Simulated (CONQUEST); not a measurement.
Runs of CONQUEST 1.3 on SiTe2. It takes space group P-3m1 (No. 164, trigonal). Conventional cell: a = 3.800 Å, b = 3.800 Å, c = 7.079 Å, α = 90.00°, β = 90.00°, γ = 120.00°. Te (site symmetry 3m) has 3 Si at 2.72 Å as nearest neighbours. Si (site symmetry -3m) is surrounded by 6 Te at 2.72 Å. The cell comes from a database or a generator and needn't be the stable form of this composition.

| task | level | potentials or basis | spin | fixed moment (μB) | cell | k mesh | smearing | gap on the mesh (eV) | pressure (GPa) | largest force (eV/Å) |
| --- | --- | --- | --- | --- | --- | --- | --- | --- | --- | --- |
| single point | PBE | PseudoDojo NC PBEsol, DZP, grid cutoff 120 Ha | collinear, ferromagnetic start | 1 | volume scaled by 1.15 | 6 × 4 × 3 | fermi-dirac 0.05 eV | - | (a) | 0.48 |
| single point | PBEint | PseudoDojo NC LDA, DZP, grid cutoff 100 Ha | off | - | as given | 5 × 3 × 3 | fermi-dirac 0.027 eV | none | -0.3 | (b) |
| single point | PBE | PseudoDojo NC PBE, DZP, grid cutoff 120 Ha | off | - | atoms moved at random, drawn with an rms of 0.05 Å | 7 × 4 × 4 | fermi-dirac 0.05 eV | none | 1.5 | 0.42 |
| single point | PBE | PseudoDojo NC PBE, DZP, grid cutoff 120 Ha | off | - | as given | 7 × 4 × 4 | fermi-dirac 0.05 eV | none | 1.9 | 0.41 |

Estimate the missing entries.

(a) -4.4; (b) 0.28.

Caveats: the basis of atomic orbitals isn't converged, which shifts pressures, moduli and gaps; the potentials were made for another functional, which shifts forces and pressure (some runs); this functional lacks dispersion, which binds the layers, so the pressure and a relaxed spacing across them are unreliable (some runs); the box holds several primitive cells, so bands are folded and the points are those of the box's own zone (some runs); the total moment is fixed, so each spin has its own Fermi level (some runs).

A k mesh can miss the band edges, and the runs leave out spin-orbit coupling on Te.

A gap of «none» marks a metal or a gap under the smearing width.

Wall time of the runs: PBEint single point, 51 s; PBE single point (3 runs), 55 s to 3.1 min each. They ran on one thread of AMD EPYC 7B13 (Zen 3) or Intel Xeon Platinum 8259CL (Skylake/Cascade Lake). Launch command: `Conquest`. The times give a sense of scale, and aren't a controlled comparison. The hosts were shared with other jobs, which can slow a run.
